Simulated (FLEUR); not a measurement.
The system is TiAu.

```
Au Ti
1.0
     3.25400    0.00000    0.00000
     0.00000    3.25400    0.00000
     0.00000    0.00000    3.25400
Au Ti
1 1
Direct
  0.00000 0.00000 0.00000
  0.50000 0.50000 0.50000
```

Measurements of this composition are mostly on another form, of space group No. 51.

* Program: FLEUR MaX-R8.1 (later development tree)
* Task: single point
* Functional: PBE
* Potentials or basis: all-electron
* Basis: FLAPW
* Kmax: 4.1 1/bohr
* k mesh: 8 × 8 × 8
* Occupations: fermi-dirac, width 0.05 eV
* Spin: no spin polarisation
* Gmax: 12.7 1/bohr
* Muffin-tin radii: Au 2.39, Ti 2.39 bohr
* lmax: Au 10, Ti 10
* Local orbitals a species: Au 5, Ti 5
* Max iterations: 60
* Mixing factor: 0.05
* Mixer: Anderson
* Mixer history: 15
* Density convergence: 1e-05 me/bohr^3

On this cell: largest force zero by symmetry; band gap on the k mesh none (metal or under the smearing width).

The same run follows on a disturbed copy (atoms moved at random, drawn with an rms of 0.05 Å):

```
Au Ti
1.0
     3.25400    0.00000    0.00000
     0.00000    3.25400    0.00000
     0.00000    0.00000    3.25400
Au Ti
1 1
Direct
  0.00425 0.98622 0.00739
  0.50773 0.50290 0.50176
```

Task: What does the disturbed cell give?

Result: The energy (extrapolated to zero smearing) moves by +2.5 meV/atom; largest force 0.161 eV/Å; band gap on the k mesh none (metal or under the smearing width).

Forces in eV/Å, atoms in the order of the input:
```
Au   0.032  0.149 -0.052
Ti  -0.032 -0.149  0.052
```

Of two timed runs behind this (PBE single point; inputs of 2 atoms), the shorter took 64 s of wall time and the longer 21 min, on one thread of Arm Neoverse V1. Launch command: `inpgen -f crystal.txt -profile fastHighL; fleur_MPI`. The hosts were shared with other jobs.
